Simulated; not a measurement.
# MgBi₂O₆, one structure, two calculations

Cell: a Materials Project structure (computed, not necessarily an observed phase), taken as it stands.

Space group P4_2/mnm (No. 136); a = 4.8547, c = 9.8148 Å.

| site | Wyckoff | site symmetry | x | y | z |
| --- | --- | --- | --- | --- | --- |
| Mg | 2a | m.mm | 0.0000 | 0.0000 | 0.0000 |
| Bi | 4e | 2.mm | 0.5000 | 0.5000 | 0.8332 |
| O7 | 8j | ..m | 0.6918 | 0.6918 | 0.6648 |
| O13 | 4f | m.2m | 0.3023 | 0.3023 | 0.0000 |

One atom of each set is listed.

First run. Method: Kohn–Sham DFT, PBE, plane waves and PAW, scalar-relativistic, 420 eV cutoff, Γ-centred 7×7×4 k-points, Fermi–Dirac smearing 0.05 eV.

```json
{"site": "Mg", "V_zz (10²¹ V/m²)": "0.69", "η": "0.57"}
{"site": "Bi", "V_zz (10²¹ V/m²)": "11.02", "η": "0.95"}
{"site": "O7", "V_zz (10²¹ V/m²)": "11.93", "η": "0.97"}
{"site": "O13", "V_zz (10²¹ V/m²)": "-12.18", "η": "0.74"}
```

Second run. The same atoms and settings, except that the functional is r2SCAN and the cutoff is 500 eV.

(1) What does the second run give?

## Answers

(1) 

| site | V_zz | η | change of V_zz |
| --- | --- | --- | --- |
| Mg | 0.65 | 0.52 | -0.04 |
| Bi | -11.10 | 0.99 | – |
| O7 | 12.15 | 0.95 | +0.22 |
| O13 | -12.42 | 0.76 | -0.24 |

The largest change of V_zz along a kept axis is on O13, from -12.18 to -12.42. In per cent, |V_zz| changes by +2 on O (all sites that start above 2, bar those whose gradient vanishes or changes sign or whose main axis turns by over 40°). On Bi the largest principal value lies along another axis in the second run, so the two V_zz can't be compared directly.

The run finds no gap above 0.1 eV (a metal, or nearly one), so the gradients can move by 10 % or more with the k-mesh. Spin–orbit coupling is left out, which by the program's warning shifts gradients at and beside heavy atoms such as Bi by some per cent, and by up to a factor of two. Semilocal functionals make gaps too small and can close them, so the real compound need not be a metal.
For the first run: At this cell the principal stresses reach 5 GPa in size with PBE, which can matter for small gradients.
For the second run: The largest force is 0.3 eV/Å, so the atoms aren't at the calculated equilibrium and relaxing them would move these values.

Of two timed runs behind this (inputs of 18 atoms), the shorter took 30 s of wall time and the longer 52 s, on one thread of AMD EPYC 9R14 (Zen 4). Launch command: `dft run input.yaml --threads 1 --pin off --max-ram 2560MiB --backend cpu --events-out ev --progress --plain --runs-dir out`. The hosts were shared, and the program was a development build.
